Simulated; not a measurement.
## CaMg2Bi2: the effect of functional

The system is CaMg2Bi2.

```xyz
5
Lattice="4.7300 0.0000 0.0000 -2.3650 4.0963 0.0000 0.0000 0.0000 7.6800" Properties=species:S:1:pos:R:3 pbc="T T T"
Bi    2.3650    1.3654    5.8199
Bi    0.0000    2.7309    1.8601
Ca    0.0000    0.0000    0.0000
Mg    2.3650    1.3654    2.8424
Mg    0.0000    2.7309    4.8376
```

Alike in all runs:

| Quantity | Value |
| --- | --- |
| Program | unnamed code |
| Task | band structure |
| Potentials or basis | built-in PAW |
| Cutoff | 420 eV (not typed: the program's choice for these potentials) |
| k mesh | 7 × 7 × 4 |
| Occupations | fermi-dirac, width 0.05 eV |
| Spin | no spin polarisation |

Problem. One run gave: gap on the mesh 0.47 eV; pressure -1.7 GPa; largest force 0.10 eV/Å. Which functional did it use?
A. PBE
B. PBEsol
C. LDA

Solution. C.

```csv
functional,gap on the mesh (eV),pressure (GPa),largest force (eV/Å)
LDA,0.47,-1.7,0.10
PBE,0.56,1.3,0.15
PBEsol,0.51,-0.2,0.15
```

Caveats: spin-orbit coupling is left out, which as a rule narrows the gap of such compounds by several tenths of an eV; the PAW data sets come from PBE, with cores solved anew for the run's functional, which leaves a small shift of forces and pressure (some runs).

Wall time of the runs with 5 atoms in the input: PBE band structure, 8.9 s; PBEsol band structure, 9.3 s; LDA band structure, 13 s. They ran on 2 threads of Intel Xeon Platinum 8488C (Sapphire Rapids). The times give a sense of scale, and aren't a controlled comparison. The hosts were shared, and the program was a development build.
